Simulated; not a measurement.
# TaC (Fm-3m): a single-point run

Aim: a sound single-point run of TaC (Fm-3m). The structure is shown as the input types it.

Method: DFT PBE, spin-orbit coupling, plane waves, PAW.

4 further runs of the same task are left out: 2 for a known fault of the program, 2 set aside as unsound or not needed. Runs told in other sessions of the task aren't counted.

## (1) The system as given

The structure is cubic, space group Fm-3m (No. 225). The conventional cell has a = 4.474 Å, b = 4.474 Å, c = 4.474 Å, α = 90.00°, β = 90.00°, γ = 90.00°. Ta (site symmetry m-3m) has 6 C at 2.24 Å in its first shell of neighbours. Around C (site symmetry m-3m) lie 6 Ta at 2.24 Å.

As a file:

```xyz
2
Lattice="0.0000 2.2370 2.2370 2.2370 0.0000 2.2370 2.2370 2.2370 0.0000" Properties=species:S:1:pos:R:3 pbc="T T T"
Ta    0.0000    0.0000    0.0000
C     2.2370    2.2370    2.2370
```

## (2) The calculation

File input.yaml:

```yaml
crystal:
  lattice:
    - [0.0, 2.2369519864, 2.2369519864]
    - [2.2369519864, 0.0, 2.2369519864]
    - [2.2369519864, 2.2369519864, 0.0]
  atoms:
    - { symbol: Ta, position: [0.0, 0.0, 0.0] }
    - { symbol: C, position: [0.5, 0.5, 0.5] }
basis:
  ecutwfc: "20 eV"
  ecutrho_ratio: 4
kpoints:
  mp_grid: { grid: [14, 14, 14] }
hamiltonian:
  xc: pbe
scf:
  occupations: { method: gaussian, width: 0.05 }
  max_iter: 80
output:
  forces: true
  stress: true
magnetization:
  noncollinear: true
  spin_orbit: true
```

The run is started by

```
dft run input.yaml --threads 4 --pin off --max-ram 7168MiB --backend cpu --events-out ev --progress --plain --runs-dir out
```

Log:

```text
Error: inconsistent input (basis.ecutwfc, kpoints): the smallest per-k basis holds n_pw = 1 plane waves (k-point 0, counted from 0 among those solved) but the deck needs at least 18 band(s) per channel, and no run solves more bands than the smallest per-k basis has plane waves; raise basis.ecutwfc until the smallest per-k basis, which caps the automatic band count, holds at least 18 plane waves
```

Run time: 0.08 s. Hardware: 4 threads of Arm Neoverse V2, shared host; peak memory 0.089 GiB.

## (3) Reading the log

Nothing was computed: the input was turned down at the start. Its message: «inconsistent input (basis.ecutwfc, kpoints): the smallest per-k basis holds n_pw = 1 plane waves (k-point 0, counted from 0 among those solved) but the deck needs at least 18 band(s) per channel ...»

The suspect setting: basis.ecutwfc is 20 eV. The cutoff lies far under what these potentials need. At this value the smallest basis holds 1 plane waves, fewer than the 18 bands to be solved.

Fix: set basis.ecutwfc to 420.

## (4) Again, with the input mended

Besides the cure, the input differs in scf.max_iter, output requests.

Edit input.yaml of step 2 so:

```diff
@@ -9,3 +9,3 @@
 basis:
-  ecutwfc: "20 eV"
+  ecutwfc: 420
   ecutrho_ratio: 4
@@ -17,3 +17,2 @@
   occupations: { method: gaussian, width: 0.05 }
-  max_iter: 80
 output:
@@ -21,2 +20,4 @@
   stress: true
+  eigenvalues: true
+  populations: true
 magnetization:
```

The run is started by

```
dft run input.yaml --threads 4 --pin off --max-ram 7168MiB --backend cpu --events-out ev --progress --plain --runs-dir out
```

From the output:

```text
[...]
Basis set: ecut = 420 eV, 411 PW (Γ), exchange–correlation on 48×48×48 points (8 copies of the dense FFT grid, shifted against one another)
[...]
Magnetic group: BNS 225.117 (UNI 1619), of the structure as read, at distance tolerance 2.8e-5 Å
k-points: 104 of 2744
[...]
SCF iter   1: F=—  HF=-10207.826237 eV  |F-HF|=—  |Δ(HF+E_count)|=         —  Δρ=1.10e-1  dr2=3.76e0  dr2_m=0.00e0 (ungated)  ethr=3.10e-3  |M|=0.00e0 ∫|m|=0.00e0 μB  |m|>n=0.0e0 m-floor=0.0e0 τ_xc=0.0e0  β_m=0.30  ⟨swp⟩=6.0  Hψ=6645  notcnv=0  defer=2
preconditioner: auto → none  [metal: Δε(μ)=0.041 eV  Ē_g=10.978 eV  σ=0.050 eV  W_gap=0.44  n_scr=8 (ndim 8)  ℏωp=23.5 eV  f_vac=0.000  D(μ)=1.09/eV (n_scr^D=14)  sad-step TF]
SCF iter   2: F=—  HF=-10207.172401 eV  |F-HF|=—  |Δ(HF+E_count)|=   6.54e-1  Δρ=6.19e-2  dr2=1.16e0  dr2_m=0.00e0 (ungated)  ethr=3.10e-3  |M|=0.00e0 ∫|m|=0.00e0 μB  |m|>n=0.0e0 m-floor=0.0e0 τ_xc=0.0e0  β_m=0.49  ⟨swp⟩=2.6  Hψ=2484  notcnv=0  defer=292
[...]
SCF iter   6: F=—  HF=-10206.926207 eV  |F-HF|=—  |Δ(HF+E_count)|=   2.98e-6  Δρ=3.32e-5  dr2=8.06e-8  dr2_m=0.00e0 (ungated)  ethr=5.88e-10  |M|=0.00e0 ∫|m|=0.00e0 μB  |m|>n=0.0e0 m-floor=0.0e0 τ_xc=0.0e0  β_m=0.89  ⟨swp⟩=9.8  Hψ=7920  notcnv=0
SCF iter   7: F=-10206.926207 eV  HF=-10206.926207 eV  |F-HF|=6.43e-9  |Δ(HF+E_count)|=   8.22e-8  Δρ=5.11e-6  dr2=6.76e-9  dr2_m=0.00e0 (ungated)  ethr=4.74e-10  |M|=0.00e0 ∫|m|=0.00e0 μB  |m|>n=0.0e0 m-floor=0.0e0 τ_xc=0.0e0  ⟨swp⟩=1.4  Hψ=3954  notcnv=0
[...]
SCF converged after 7 iterations
Magnetization: |M| = 0.0000 μB,  M = (+0.0000, +0.0000, +0.0000) μB
[...]
Free energy (F): -10206.926207 eV
[...]
E sigma→0 (E₀):  -10206.925459 eV
[...]
Fermi energy:    19.852710 eV
[...]
  P = ⅓ Tr σ = -0.0002 GPa (-0.002 kbar)
[...]
```

Wall time 3.4 s (4 threads of Arm Neoverse V2, shared host); peak memory 0.47 GiB.

## (5) Results

| quantity | value |
| --- | --- |
| first try | refused |
| cause | cutoff far too low |
| second try | converged, 7 SCF cycles |
| energy (zero set by the potentials) | -10206.9262 eV |
| pressure | 0.00 GPa |
| gap on the mesh | none (metal on this mesh) |
| largest force | 0.000 eV/Å |

**Reading.** With the input mended the run converges in 7 SCF cycles.
